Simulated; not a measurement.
**CrBr2: the effect of starting spin order**

CrBr2:

```
Br Cr
1.0
     3.74467   -1.83106    0.00000
     3.74467    1.83106    0.00000
    -0.72685    0.00000    6.46595
Br Cr
2 1
Cartesian
  2.0956 0.0000 4.9579
  4.6669 0.0000 1.5080
  0.0000 0.0000 0.0000
```

The cell is a database's computed one.

Alike in all runs:

| Item | Value |
| --- | --- |
| Program | unnamed code |
| Task | single point |
| Functional | PBE |
| Potentials or basis | built-in PAW |
| Cutoff | 420 eV (not typed: the program's choice for these potentials) |
| k mesh | 8 × 8 × 4 |
| Occupations | fermi-dirac, width 0.05 eV |

| starting spin order | spin | starting moments | energy over the lowest run (meV/atom) | gap on the mesh (eV) | pressure (GPa) | largest force (eV/Å) | final net moment (μB) | final largest site moment (μB) |
| --- | --- | --- | --- | --- | --- | --- | --- | --- |
| spin off | no spin polarisation | - | ? | ? | ? | ? | ? | ? |
| fm | collinear spin, ferromagnetic start | [0.0, 0.0, 3.0] μB | 0.0 | 0.51 | -0.2 | 0.14 | 4.00 | 3.51 |
| random | collinear spin, random start | [0.0, 0.0, 0.36] μB | 0.0 | 0.51 | -0.2 | 0.14 | 4.00 | 3.51 |

Question: What does the run with starting spin order spin off give?

Answer: Energy over the lowest run 792.8 meV/atom; gap on the mesh none; pressure -4.9 GPa; largest force 0.70 eV/Å; final net moment 0.00 μB; final largest site moment 0.00 μB.

Caveats: this functional lacks dispersion, which binds the layers, so the pressure and a relaxed spacing across them are unreliable; semilocal functionals often make such compounds metallic where correlation or magnetic order opens a gap, which also shifts bond lengths (some runs).

A k mesh can miss the band edges.

A gap of «none» marks a metal or a gap under the smearing width.

Time and hardware: 3 timed runs behind this (PBE single point; inputs of 3 atoms) took 8.9 to 20 s of wall time each, on 2 threads of Arm Neoverse N1. Launch command: `dft run input.yaml --threads 2 --pin off --max-ram 5632MiB --backend cpu --events-out ev --progress --plain --runs-dir out`. The hosts were shared with other jobs. The program was a development build.
